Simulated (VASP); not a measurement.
**Cd2TeSe: equation of state with PBE**

Cd2TeSe:

```
CELL_PARAMETERS angstrom
4.49985 0.00000 0.00000
0.00000 4.49985 0.00000
0.00000 0.00000 6.32643
ATOMIC_POSITIONS crystal
Te 0.00000 0.00000 0.50000
Cd 0.00000 0.50000 0.23232
Cd 0.50000 0.00000 0.76768
Se 0.50000 0.50000 0.00000
```

The cell comes from a database or a generator and needn't be the stable form of this composition.

```
Program             : VASP 6.6.1
Task                : equation of state
Functional          : PBE
Potentials or basis : VASP PAW PBE potentials, release 64 (Te, Cd, Se)
Cutoff              : 520 eV
k mesh              : 6 × 6 × 4
Occupations         : fermi-dirac, width 0.05 eV
Spin                : no spin polarisation
```

* Equilibrium volume: 33.03 Å³/atom
* Bulk modulus at fixed shape and positions: 39 GPa
* Pressure derivative of the bulk modulus: 4.7

Energy against volume, from the lowest point:
| volume (Å³/atom) | energy (meV/atom) |
| --- | --- |
| 30.104 | 37.80 |
| 30.744 | 22.04 |
| 31.385 | 10.83 |
| 32.025 | 3.70 |
| 32.666 | 0.22 |
| 33.306 | 0.00 |
| 33.947 | 2.69 |

All runs of the series together: 8.3 min on 1 thread of Intel(R) Xeon(R) Platinum 8259CL CPU @ 2.50GHz (Skylake/Cascade Lake), with other jobs on the host.

Caveat: the cell was scaled at fixed shape and fractional positions, which overstates the stiffness of a crystal with free parameters, most of all of layers and chains. Spin-orbit coupling is left out, which matters for the levels of Te.
